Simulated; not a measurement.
(110) slab cut from the bulk of Si, 15 Å of vacuum:

```yaml
crystal:
  lattice:
    - [3.86771, 0.00000, 0.00000]
    - [0.00000, 5.46976, 0.00000]
    - [0.00000, 0.00000, 24.66927]
  atoms:
    - { symbol: Si, position: [0.50000, 0.00000, 0.30402] }
    - { symbol: Si, position: [0.00000, 0.25000, 0.30402] }
    - { symbol: Si, position: [0.00000, 0.50000, 0.38241] }
    - { symbol: Si, position: [0.50000, 0.75000, 0.38241] }
    - { symbol: Si, position: [0.50000, 0.00000, 0.46080] }
    - { symbol: Si, position: [0.00000, 0.25000, 0.46080] }
    - { symbol: Si, position: [0.00000, 0.50000, 0.53920] }
    - { symbol: Si, position: [0.50000, 0.75000, 0.53920] }
    - { symbol: Si, position: [0.50000, 0.00000, 0.61759] }
    - { symbol: Si, position: [0.00000, 0.25000, 0.61759] }
    - { symbol: Si, position: [0.00000, 0.50000, 0.69598] }
    - { symbol: Si, position: [0.50000, 0.75000, 0.69598] }
```

Method: DFT PBE, scalar-relativistic, plane waves, PAW. Cutoff 420 eV; k points 7×5×1 on the computed 12-atom cell (Γ-centred); Gaussian smearing, width 0.05 eV; no spin polarisation. The cell repeats along c with a dipole correction in the vacuum.

This base run converges in 9 iterations with a largest force of 0.585 eV/Å and a work function of 4.91 eV on the top face.

One setting at a time is then changed, some of them on purpose to poor values; changes count from the base run, energies are extrapolated to zero smearing, γ keeps the base's bulk energy, atoms stay where they are, and risky runs are capped at 50 to 100 iterations. The base run carries 0.00 μB a cell. Where the moment changes much, the run ended in another magnetic state, and its other changes belong to that and not to the setting alone.

(1) What does each change do? at most 2 SCF iterations; k mesh 1×1×1; mixing β = 0.9; spin: collinear; n_extra_bands = 30; k mesh 10×7×1; occupations gaussian 1.5 eV; cutoff 700 eV; cutoff 360 eV.

## Answers

(1)
```csv
change,outcome,SCF iterations,ΔE (meV/atom),Δγ (J/m²),Δφ top (eV),largest force (eV/Å),largest change of a force (eV/Å),moment (μB a cell)
at most 2 SCF iterations,not converged,2,,,,,,
k mesh 1×1×1,converged,16,+1243.7,+5.651,,1.919,1.753,0.00
mixing β = 0.9,converged,9,0.0,0.000,0.00,0.585,0.000,0.00
spin: collinear,converged,16,-2.4,-0.011,-0.11,0.635,0.127,2.72
n_extra_bands = 30,converged,9,0.0,0.000,0.00,0.585,0.000,0.00
k mesh 10×7×1,converged,9,-0.7,-0.003,-0.01,0.578,0.019,0.00
occupations gaussian 1.5 eV,converged,7,-31.1,-0.141,-0.06,0.299,0.316,0.00
cutoff 700 eV,converged,9,-0.2,,0.00,0.586,0.000,0.00
cutoff 360 eV,converged with warnings,9,+2.6,,0.00,0.584,0.001,0.00
```

Cost: 10 runs of about 2.8 core-minutes in all, on Intel Xeon 6975P-C (Granite Rapids) (shared hosts).